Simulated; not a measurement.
# SF6: field gradients at two levels of theory

Cell: a Materials Project structure (computed, not necessarily an observed phase), taken as it stands.

```
S F
1.0
     8.10489    0.00000    0.00000
    -4.05244    7.01904    0.00000
     0.00000    0.00000    4.61275
S F
3 18
Cartesian
  4.0524 2.3397 4.3666
  0.0000 4.6794 0.2462
  0.0000 0.0000 2.3064
  -1.1160 5.3237 3.9481
  0.0000 3.3908 3.9481
  1.1160 5.3237 3.9481
  -2.9370 6.3750 1.3957
  0.0000 1.2880 1.3957
  2.9370 6.3750 1.3957
  1.1155 0.6440 3.2171
  4.0524 5.7310 3.2171
  6.9894 0.6440 3.2171
  1.1154 4.0354 1.1580
  0.0000 5.9673 1.1580
  -1.1154 4.0354 1.1580
  5.1678 2.9837 3.4548
  4.0524 1.0517 3.4548
  2.9370 2.9837 3.4548
  5.1684 1.6954 0.6646
  4.0524 3.6283 0.6646
  2.9365 1.6954 0.6646
```

Sites (sets of like atoms) are named by element and the number of their first atom in this list.

First run. Method: Kohn–Sham DFT, PBE, plane waves and PAW, scalar-relativistic, 420 eV cutoff, Γ-centred 4×4×5 k-points, Fermi–Dirac smearing 0.02 eV.

```
site  atom  V_zz (10²¹ V/m²)     η
  F4     4              28.0  0.00
 F13    13              28.0  0.00
  F7     7              27.9  0.00
```

Second run. The same atoms and settings, except that the functional is LDA.

Question: Given the first result, estimate the second.

Answer: 

```tsv
site	atom	V_zz	η	change of V_zz
F4	4	27.4	0.00	-0.65
F13	13	27.3	0.00	-0.66
F7	7	27.3	0.00	-0.61
```

The largest change of V_zz is on F13, from 28.0 to 27.3. In per cent, |V_zz| changes by -2 on F (all sites that start above 0.5). Sites with |V_zz| of 0.02 or less aren't listed.

For the first run: At this cell the PBE pressure is 5 GPa, so with PBE the cell would grow if it were relaxed. The entry's cell may itself be off. The largest force is 0.5 eV/Å, so the atoms aren't at the calculated equilibrium and relaxing them would move these values.
For the second run: The largest force is 0.3 eV/Å, so the atoms aren't at the calculated equilibrium and relaxing them would move these values.

Timing: of two timed runs behind this (inputs of 21 atoms), the shorter took 29 s of wall time and the longer 33 s, on one thread of Arm Neoverse V2. Launch command: `dft run input.yaml --threads 1 --pin off --max-ram 2560MiB --backend cpu --events-out ev --progress --plain --runs-dir out`. The hosts were shared, so the times are rough. The program was a development build.
